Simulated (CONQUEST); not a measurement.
## InP under changes of volume

One of the cells (25.728 Å³/atom); the others are scaled copies at fixed shape and fractional positions:

```
CELL_PARAMETERS angstrom
4.16811 0.00000 0.00000
0.00000 6.83999 0.00000
0.00000 0.00000 7.21938
ATOMIC_POSITIONS crystal
In 0.00000 0.00020 0.66667
In 0.50000 0.00020 0.16667
In 0.00000 0.50020 0.33333
In 0.50000 0.50020 0.83333
P 0.00000 0.37480 0.66667
P 0.50000 0.37480 0.16667
P 0.00000 0.87480 0.33333
P 0.50000 0.87480 0.83333
```

Measurements of this composition are mostly on another form, of space group No. 216.

- Program: CONQUEST 1.3
- Functional: PBEsol
- Potentials or basis: PseudoDojo NC PBEsol, DZP, grid of 40 × 64 × 72 points
- k mesh: 7 × 4 × 4
- Occupations: fermi-dirac, width 0.05 eV
- Spin: no spin polarisation

```csv
volume (Å³/atom),energy over the lowest point (meV/atom),pressure (GPa),gap on the mesh (eV),largest force (eV/Å)
24.184,?,?,?,?
24.699,7.43,2.7,0.85,0.017
25.213,1.33,1.1,0.73,0.012
25.728,0.00,-0.3,0.60,0.007
26.242,3.01,-1.6,0.48,0.005
26.757,9.87,-2.7,0.37,0.007
27.272,19.94,-3.6,0.26,0.010
```

Q: What does the run at 24.184 Å³/atom give?

A: Energy over the lowest point 18.75 meV/atom; pressure 4.4 GPa; gap on the mesh 0.99 eV; largest force 0.027 eV/Å.

Worked out: A Birch-Murnaghan fit of order 3 (a polynomial in V^(-2/3)) to the other rows has its minimum at 25.61 Å³/atom with B0 = V·E''(V) = 68 GPa and B' = 5.4 at fixed shape and positions, which overstates the stiffness. It gives 19.14 meV/atom at 24.184 Å³/atom, against the run's 18.75, and -dE/dV = 4.6 GPa, against 4.4. A straight line through the other rows of the gap, of slope -5.98 eV per unit of ln V, extrapolates to 0.97 eV, against the run's 0.99.

Energies are extrapolated to zero smearing.

Caveats: spin-orbit coupling is left out, which moves the levels of the heavy elements; an odd mesh through Γ misses points on the zone boundary, where band edges often lie; the basis of atomic orbitals isn't converged, which shifts pressures, moduli and gaps.

Time and hardware: 7 timed runs behind this (PBEsol equation of state) took 3.1 to 3.9 min of wall time each (median 3.3 min), on one thread of Intel Xeon at 2.5 GHz (Skylake/Cascade Lake). Launch command: `OMP_NUM_THREADS=1 Conquest`. The hosts were shared, so the times are rough.
